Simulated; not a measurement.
# LiMoS2: a short molecular-dynamics run

Aim: set LiMoS2 (a database structure, 16 atoms, not relaxed) in motion for 20 steps of 1 fs at constant energy, with velocities drawn for 300 K, and see how temperature, energy and positions respond.

Program: an electronic-structure code. Level of theory: DFT PBE, plane waves, PAW, scalar-relativistic, no spin polarisation. These are calculated values, not measurements.

## Step 1: The structure to begin with

The cell holds 16 atoms (Li4Mo4S8): a = 6.902 Å, b = 6.330 Å, c = 6.195 Å, α = 88.60°, β = 89.07°, γ = 120.06°.

As a file:

```xyz
16
Lattice="6.9018 0.0000 0.0000 -3.1707 5.4785 0.0000 0.1005 0.2331 6.1899" Properties=species:S:1:pos:R:3 pbc="T T T"
Mo    1.2161    4.1421    3.1804
Mo    2.6156    1.5695    3.0095
Li   -2.1636    4.1015    0.0805
Li    5.9953    1.6101    6.1094
Mo    4.0917    4.0885    3.0807
Mo   -0.2600    1.6231    3.1092
S    -0.9133    3.1178    4.6851
S     4.7450    2.5938    1.5048
S     2.8760    3.2666    4.8671
S     0.9557    2.4450    1.3228
S     0.9585    0.2663    4.7724
S     2.8732    5.4453    1.4175
S     4.6582    0.5767    4.6059
S    -0.8266    5.1350    1.5840
Li    1.3748    4.0321    0.0557
Li    2.4569    1.6795    6.1342
```

## Step 2: Dynamics

input.yaml reads:

```yaml
crystal:
  lattice:
    - [6.90182774, 0.0, 0.0]
    - [-3.17068757, 5.47853268, 0.0]
    - [0.10054882, 0.23307422, 6.1898878]
  atoms:
    - { symbol: Mo, position: [0.506, 0.7342, 0.5138] }
    - { symbol: Mo, position: [0.494, 0.2658, 0.4862] }
    - { symbol: Li, position: [0.03, 0.7481, 0.013] }
    - { symbol: Li, position: [0.97, 0.2519, 0.987] }
    - { symbol: Mo, position: [0.9187, 0.7251, 0.4977] }
    - { symbol: Mo, position: [0.0813, 0.2749, 0.5023] }
    - { symbol: S, position: [0.1033, 0.5369, 0.7569] }
    - { symbol: S, position: [0.8967, 0.4631, 0.2431] }
    - { symbol: S, position: [0.6638, 0.5628, 0.7863] }
    - { symbol: S, position: [0.3362, 0.4372, 0.2137] }
    - { symbol: S, position: [0.1349, 0.0158, 0.771] }
    - { symbol: S, position: [0.8651, 0.9842, 0.229] }
    - { symbol: S, position: [0.6979, 0.0736, 0.7441] }
    - { symbol: S, position: [0.3021, 0.9264, 0.2559] }
    - { symbol: Li, position: [0.537, 0.7356, 0.009] }
    - { symbol: Li, position: [0.463, 0.2644, 0.991] }
kpoints:
  mp_grid: { grid: [3, 3, 3] }
magnetization:
  spin_polarized: false
scf:
  occupations: { method: fermi_dirac, width: 0.05 }
hamiltonian:
  pseudopotentials: { kind: paw }
  xc: pbe
basis:
  ecutwfc: 420
md:
  timestep: 1.0
  n_steps: 20
  ensemble: nve
  temperature: 300.0
  initial_velocities: maxwell_boltzmann
  seed: 94755
```

On the command line:

```console
$ dft run input.yaml --threads 2 --pin off --max-ram 2560MiB --backend cpu --events-out ev --progress --plain --runs-dir out
```

Output (excerpt; [...] marks lines left out):

```text
Warning: md: disabling space-group detection — thermal motion breaks the input geometry's symmetry, so no spatial operation reduces the k-mesh or symmetrises the density; time reversal is kept, so that k and −k are solved as one point where they differ and the mesh holds both, and exact [...]
Warning: RAYON_NUM_THREADS=2 ignored (pool sized by the plan → 2); use --threads N
[...]
Pseudopotentials: kind: paw
Pseudopotential: Mo, paw, valence charge 14, recommended cutoff 420 eV (normal), Mo.paw
Pseudopotential: Li, paw, valence charge 3, recommended cutoff 420 eV (normal), Li.paw
Pseudopotential: S, paw, valence charge 6, recommended cutoff 420 eV (normal), S.paw
Functional definition: PBE
[...]
Crystal: 16 atoms, lattice volume = 234.051 Å³
Basis set: ecut = 420 eV, 4577 PW (Γ), exchange–correlation on 96×90×90 points (8 copies of the dense FFT grid, shifted against one another)
Bands: 74, of which v1, the nominal top of the filled ones, is band 58 counted from 1 (57 counted from 0)
Symmetry: 1 space group operations
k-points: 14 of 27 (time reversal used)
[...]
SCF iter   1: F=—  HF=-27868.935293 eV  |F-HF|=—  |Δ(HF+E_count)|=         —  Δρ=6.61e-3  dr2=7.78e-2  ethr=1.77e-3  ⟨swp⟩=7.6  Hψ=4280  notcnv=0  defer=3
[...]
md step     0: t =     0.00 fs  T =   300.0 K  F+E_penalty+E_count = -27868.93796440 eV  E_kin = 0.581670 eV  conserved = -27868.35629441 eV  (7 SCF iters)
[...]
md step     5: t =     5.00 fs  T =   560.9 K  F+E_penalty+E_count = -27869.44430622 eV  E_kin = 1.087468 eV  conserved = -27868.35683828 eV  (3 SCF iters)
[...]
md step     6: t =     6.00 fs  T =   655.4 K  F+E_penalty+E_count = -27869.62783463 eV  E_kin = 1.270806 eV  conserved = -27868.35702831 eV  (3 SCF iters)
SCF iter   1: F=—  HF=-27869.832566 eV  |F-HF|=—  |Δ(HF+E_count)|=         —  Δρ=1.87e-5  dr2=4.73e-7  ethr=3.95e-9  ⟨swp⟩=2.2  Hψ=2038  notcnv=0  defer=26
[...]
```

## Step 3: The output, continued

Output, continued (excerpt; [...] marks lines left out):

```text
SCF iter   2: F=—  HF=-27869.832566 eV  |F-HF|=—  |Δ(HF+E_count)|=   4.23e-7  Δρ=4.30e-6  dr2=1.95e-8  ethr=4.08e-10  ⟨swp⟩=2.0  Hψ=1911  notcnv=0  defer=26
[...]
md step     7: t =     7.00 fs  T =   760.9 K  F+E_penalty+E_count = -27869.83256648 eV  E_kin = 1.475331 eV  conserved = -27868.35723545 eV  (3 SCF iters)
[...]
md step    10: t =    10.00 fs  T =  1125.3 K  F+E_penalty+E_count = -27870.53966704 eV  E_kin = 2.181757 eV  conserved = -27868.35791041 eV  (6 SCF iters)
[...]
md step    13: t =    13.00 fs  T =  1521.9 K  F+E_penalty+E_count = -27871.30940716 eV  E_kin = 2.950823 eV  conserved = -27868.35858378 eV  (3 SCF iters)
[...]
md step    16: t =    16.00 fs  T =  1901.0 K  F+E_penalty+E_count = -27872.04495334 eV  E_kin = 3.685760 eV  conserved = -27868.35919348 eV  (3 SCF iters)
[...]
md step    20: t =    20.00 fs  T =  2302.7 K  F+E_penalty+E_count = -27872.82466369 eV  E_kin = 4.464787 eV  conserved = -27868.35987650 eV  (6 SCF iters)
SCF converged after 6 iterations
Free energy (F): -27872.824664 eV
[...]
E sigma→0 (E₀):  -27872.824341 eV
Entropy (-TS):   -0.000646 eV (-0.040 meV/atom)
Fermi energy:    11.799444 eV
[...]
--- Forces (eV/Å), atoms counted from 1 ---
  atom   1  Mo    -0.18914917    -0.97284980    -0.70327356
  atom   2  Mo    -1.56248339     1.55575919     1.18830396
  atom   3  Li    -0.27822093     0.10764558     0.14778679
  atom   4  Li     0.28327299     0.20996613    -0.01862973
  atom   5  Mo     0.31633734     2.48372838    -0.18192742
  atom   6  Mo    -1.52482974    -0.60334612     0.29305439
  atom   7  S      1.63567722     0.45605921    -0.97495506
  atom   8  S     -0.41835228    -1.52401673    -0.38349969
[...]
--- MD trajectory: 20 steps, t = 0.0 → 20.0 fs ---
  final state: T = 2302.7 K   F+E_penalty+E_count = -27872.82466369 eV   E_kin = 4.464787 eV
  conserved energy: peak-to-peak 3.582e-3 eV (2.239e-4 eV/atom) over 20.0 fs
```

It took 2.8 min on 2 threads of an Arm CPU, shared host; peak memory 0.73 GiB.

## Step 4: What the atoms did

One step in 2; energies are changes from step 0; msd is the mean square displacement from the start, the centre of mass held:

```csv
time (fs),T (K),potential energy change (meV/atom),total energy change (meV/atom),msd Li (Å²),msd S (Å²),msd Mo (Å²)
0.0,300,0.0,0.00,0.000,0.000,0.000
2.0,358,-7.0,-0.01,0.000,0.000,0.000
4.0,479,-21.7,-0.02,0.002,0.000,0.000
6.0,655,-43.1,-0.05,0.004,0.001,0.000
8.0,876,-69.8,-0.07,0.009,0.002,0.001
10.0,1125,-100.1,-0.10,0.017,0.004,0.001
12.0,1389,-132.1,-0.13,0.027,0.008,0.002
14.0,1653,-164.1,-0.16,0.041,0.013,0.002
16.0,1901,-194.2,-0.18,0.059,0.020,0.003
18.0,2122,-220.9,-0.20,0.080,0.028,0.004
20.0,2303,-242.9,-0.22,0.104,0.040,0.005
```

time (fs), T (K) and a bar:
```
      0.0        300 
      1.0        320 
      2.0        358 #
      3.0        411 ##
      4.0        479 ###
      5.0        561 ####
      6.0        655 #####
      7.0        761 #######
      8.0        876 #########
      9.0        998 ##########
     10.0       1125 ############
     11.0       1256 ##############
     12.0       1389 ################
     13.0       1522 ##################
     14.0       1653 ####################
     15.0       1779 ######################
     16.0       1901 ########################
     17.0       2015 ##########################
     18.0       2122 ###########################
     19.0       2218 #############################
     20.0       2303 ##############################
```

Pair distribution over the second half of the run:

```csv
r (Å),g Mo–S,g Li–S
0.68,0.00,0.00
0.84,0.00,0.00
1.00,0.00,0.00
1.16,0.00,0.00
1.32,0.00,0.00
1.48,0.00,0.00
1.64,0.00,0.00
1.80,0.00,0.00
1.96,0.00,0.04
2.12,0.00,1.55
2.28,3.10,6.13
2.44,5.75,2.79
2.60,3.27,2.12
```

First peaks of g(r) (not always the tallest), and, where a minimum follows, the mean number of second-named atoms round a first-named one up to the next minimum:

```csv
pair,peak (Å),height,minimum (Å),neighbours
Li–S,2.28,6.1,-,-
```

## Step 5: Snapshots as a file

Extended XYZ, with forces in eV/Å:

```xyz
16
Lattice="6.902 0.000 0.000 -3.171 5.479 0.000 0.101 0.233 6.190" Properties=species:S:1:pos:R:3:forces:R:3 pbc="T T T" time_fs=3.0 T=411 dE=-0.2148
Mo    1.217    4.138    3.178    0.082   -1.444   -0.718
Mo    2.628    1.571    3.004   -0.235    1.536    0.750
Li   -2.172    4.085    0.072   -0.326    0.062    0.178
Li    5.981    1.593    6.120    0.276    0.229   -0.382
Mo    4.095    4.083    3.091    0.151    2.556    0.025
Mo   -0.257    1.621    3.105   -0.371   -2.127    0.215
S    -0.918    3.134    4.684    1.693    2.537   -1.833
S     4.736    2.588    1.528   -1.498   -3.006    1.596
S     2.864    3.265    4.863   -0.942    0.136   -2.023
S     0.946    2.451    1.322    1.081   -0.044    1.995
S     0.952    0.276    4.772    0.651    2.932   -2.786
S     2.878    5.446    1.417   -0.610   -3.184    2.990
S     4.654    0.583    4.599   -1.524    0.340   -1.927
S    -0.832    5.132    1.584    1.574   -0.377    1.848
Li    1.344    4.068    0.049   -0.458    1.375   -0.337
Li    2.445    1.671    6.129    0.455   -1.520    0.409
16
Lattice="6.902 0.000 0.000 -3.171 5.479 0.000 0.101 0.233 6.190" Properties=species:S:1:pos:R:3:forces:R:3 pbc="T T T" time_fs=7.0 T=761 dE=-0.8946
Mo    1.218    4.130    3.174    0.041   -1.366   -0.718
Mo    2.645    1.576    2.997   -0.421    1.582    0.808
Li   -2.189    4.063    0.065   -0.353    0.100    0.205
Li    5.968    1.575    6.127    0.252    0.454   -0.539
Mo    4.100    4.080    3.105    0.084    2.838    0.002
Mo   -0.252    1.616    3.099   -0.585   -1.870    0.493
S    -0.918    3.167    4.674    1.808    1.989   -1.756
S     4.717    2.567    1.565   -1.357   -2.973    1.175
S     2.844    3.263    4.850   -1.018    0.032   -1.596
S     0.939    2.459    1.329    1.331    0.117    1.548
S     0.946    0.301    4.761    0.708    2.617   -2.436
S     2.883    5.432    1.430   -0.626   -3.151    2.833
S     4.642    0.594    4.582   -1.415    0.370   -1.907
S    -0.833    5.127    1.591    1.540   -0.450    1.730
Li    1.293    4.141    0.033   -0.433    0.937   -0.169
Li    2.438    1.632    6.130    0.444   -1.226    0.328
16
Lattice="6.902 0.000 0.000 -3.171 5.479 0.000 0.101 0.233 6.190" Properties=species:S:1:pos:R:3:forces:R:3 pbc="T T T" time_fs=10.0 T=1125 dE=-1.6017
Mo    1.219    4.123    3.170    0.002   -1.314   -0.726
Mo    2.656    1.582    2.993   -0.589    1.626    0.873
Li   -2.208    4.049    0.062   -0.364    0.130    0.211
Li    5.961    1.568    6.124    0.253    0.485   -0.507
Mo    4.104    4.080    3.115    0.079    2.968   -0.041
Mo   -0.250    1.610    3.095   -0.772   -1.648    0.631
S    -0.912    3.198    4.661    1.854    1.603   -1.654
S     4.698    2.543    1.597   -1.224   -2.843    0.825
S     2.826    3.261    4.835   -1.056   -0.094   -1.158
S     0.937    2.466    1.340    1.494    0.212    1.122
S     0.944    0.329    4.744    0.769    2.259   -2.059
S     2.884    5.413    1.448   -0.669   -2.935    2.504
S     4.629    0.603    4.563   -1.276    0.430   -1.840
S    -0.828    5.122    1.602    1.467   -0.539    1.605
Li    1.249    4.210    0.019   -0.408    0.556   -0.013
Li    2.439    1.584    6.136    0.441   -0.897    0.228
16
Lattice="6.902 0.000 0.000 -3.171 5.479 0.000 0.101 0.233 6.190" Properties=species:S:1:pos:R:3:forces:R:3 pbc="T T T" time_fs=13.0 T=1522 dE=-2.3714
Mo    1.219    4.115    3.165   -0.045   -1.249   -0.736
Mo    2.668    1.588    2.989   -0.798    1.658    0.954
Li   -2.230    4.036    0.062   -0.360    0.147    0.206
Li    5.958    1.567    6.115    0.266    0.427   -0.380
Mo    4.108    4.083    3.125    0.110    2.993   -0.100
Mo   -0.248    1.603    3.092   -0.978   -1.391    0.676
S    -0.901    3.233    4.644    1.855    1.242   -1.507
S     4.676    2.510    1.632   -1.058   -2.602    0.467
S     2.805    3.260    4.817   -1.037   -0.213   -0.676
S     0.939    2.473    1.353    1.604    0.240    0.670
S     0.944    0.362    4.722    0.851    1.816   -1.598
S     2.883    5.385    1.473   -0.737   -2.579    2.025
S     4.612    0.613    4.540   -1.089    0.501   -1.725
S    -0.820    5.115    1.617    1.355   -0.641    1.458
Li    1.200    4.286    0.005   -0.370    0.185    0.145
Li    2.446    1.525    6.144    0.431   -0.533    0.121
16
Lattice="6.902 0.000 0.000 -3.171 5.479 0.000 0.101 0.233 6.190" Properties=species:S:1:pos:R:3:forces:R:3 pbc="T T T" time_fs=17.0 T=2015 dE=-3.3292
Mo    1.220    4.102    3.158   -0.121   -1.118   -0.732
Mo    2.682    1.600    2.986   -1.176    1.642    1.082
Li   -2.268    4.021    0.065   -0.325    0.137    0.180
Li    5.959    1.574    6.096    0.283    0.298   -0.162
Mo    4.114    4.091    3.139    0.205    2.808   -0.172
Mo   -0.247    1.591    3.088   -1.280   -0.975    0.547
S    -0.879    3.286    4.615    1.772    0.789   -1.234
S     4.643    2.456    1.679   -0.751   -2.078   -0.011
S     2.772    3.256    4.790   -0.878   -0.314   -0.023
S     0.949    2.483    1.374    1.635    0.143    0.079
S     0.948    0.414    4.686    1.007    1.121   -0.866
S     2.879    5.337    1.515   -0.849   -1.952    1.233
S     4.585    0.629    4.501   -0.769    0.568   -1.479
S    -0.804    5.103    1.643    1.150   -0.761    1.241
Li    1.127    4.390   -0.011   -0.293   -0.247    0.326
Li    2.463    1.436    6.158    0.391   -0.061   -0.009
16
Lattice="6.902 0.000 0.000 -3.171 5.479 0.000 0.101 0.233 6.190" Properties=species:S:1:pos:R:3:forces:R:3 pbc="T T T" time_fs=20.0 T=2303 dE=-3.8867
Mo    1.221    4.091    3.152   -0.189   -0.973   -0.703
Mo    2.691    1.610    2.985   -1.562    1.556    1.188
Li   -2.300    4.013    0.071   -0.278    0.108    0.148
Li    5.964    1.583    6.079    0.283    0.210   -0.019
Mo    4.118    4.100    3.149    0.316    2.484   -0.182
Mo   -0.248    1.582    3.086   -1.525   -0.603    0.293
S    -0.857    3.327    4.589    1.636    0.456   -0.975
S     4.616    2.409    1.715   -0.418   -1.524   -0.384
S     2.745    3.253    4.769   -0.650   -0.325    0.453
S     0.962    2.491    1.390    1.558   -0.027   -0.338
S     0.954    0.457    4.656    1.164    0.546   -0.238
S     2.874    5.295    1.550   -0.934   -1.403    0.570
S     4.562    0.642    4.467   -0.483    0.559   -1.203
S    -0.787    5.092    1.667    0.957   -0.811    1.068
Li    1.068    4.466   -0.019   -0.207   -0.507    0.414
Li    2.482    1.368    6.168    0.333    0.256   -0.093
```

## Step 6: Results

| quantity | value |
| --- | --- |
| length | 20 steps of 1 fs |
| temperature, first and last step | 300 and 2303 K |
| temperature, second half | mean 1753 K, from 1125 to 2303 K |
| potential energy, second half | -176 meV/atom from the start |
| largest change of the total energy | 0.22 meV/atom |
| mean square displacement, second half | Li 0.054, S 0.018, Mo 0.003 Å² |

In words: The temperature starts at 300 K and averages 1753 K in the second half, where it still rises, from 1125 to 2303 K; the start was no minimum (force components up to 3.0 eV/Å), and the potential energy that it sheds (176 meV/atom) turns into motion. The total energy strays from its start by at most 0.22 meV/atom, 0.2 % of the mean kinetic energy, which is good for a step of 1 fs. No atom gets farther than 0.54 Å from its start, with the drift of the whole removed, against a typical distance of 2.1 Å between sites at the start. A run of 20 fs with 16 atoms shows the motion but fixes no equilibrium value.
